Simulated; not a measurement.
A (100) slab of ZrS2 (P-3m1 (No. 164)), 12 planes, outer planes S (top) and S (bottom), with 12 atoms (Zr4S8) in a surface cell of A = 21.352 Å², as cut from the bulk:

```yaml
crystal:
  lattice:
    - [3.62783, 0.00000, 0.00000]
    - [0.00000, 5.88570, 0.00000]
    - [0.00000, 0.00000, 26.51991]
  atoms:
    - { symbol: S, position: [0.00000, 0.24682, 0.28281] }
    - { symbol: Zr, position: [0.50000, 0.00000, 0.32230] }
    - { symbol: S, position: [0.00000, 0.75318, 0.36179] }
    - { symbol: S, position: [0.50000, 0.24682, 0.40128] }
    - { symbol: Zr, position: [0.00000, 0.00000, 0.44077] }
    - { symbol: S, position: [0.50000, 0.75318, 0.48026] }
    - { symbol: S, position: [0.00000, 0.24682, 0.51974] }
    - { symbol: Zr, position: [0.50000, 0.00000, 0.55923] }
    - { symbol: S, position: [0.00000, 0.75318, 0.59872] }
    - { symbol: S, position: [0.50000, 0.24682, 0.63821] }
    - { symbol: Zr, position: [0.00000, 0.00000, 0.67770] }
    - { symbol: S, position: [0.50000, 0.75318, 0.71719] }
```

These are results of DFT PBEsol, scalar-relativistic, plane waves, PAW, not measurements. Cutoff 420 eV; k points 7×5×1 on the computed 12-atom cell (Γ-centred); Gaussian smearing, width 0.05 eV; no spin polarisation.

Against the same 12 atoms in the bulk, the slab as cut lies 2.452 eV higher and the relaxed slab 1.731 eV higher.

(1) Work out the surface energy before and after relaxation.

(2) What is the ideal work of this cut, per area?

## Answers

(1) The slab has two faces, so γ = (E_slab − N·E_bulk)/(2A), the mean of both. As cut: 2.452/(2 × 21.352) = 0.0574 eV/Å², and 1 eV/Å² = 16.02 J/m², so γ = 0.92 J/m². Relaxed: 1.731/(2 × 21.352) = 0.0405 eV/Å² = 0.65 J/m². Relaxation recovers 29 % of the cost of cutting.

(2) Griffith's ideal work is 2γ: 1.84 J/m² if the new faces stay rigid, 1.30 J/m² if they relax. Other cuts parallel to this plane can cost less. One thickness was run, 12 planes, so γ can still shift with it.

Wall times, where recorded: PBEsol cell relaxation (3 atoms), 16 s on 2 threads; PBEsol single point (2 runs, 3 to 12 atoms), 42 to 63 s each on one thread; PBEsol relaxation (12 atoms), 4.4 min on one thread. They ran on Arm Neoverse V1 or Intel Xeon at 2.5 GHz (Skylake/Cascade Lake), where recorded. Each time covers all that its run computed. Some hosts were shared with other jobs. The program was a development build.
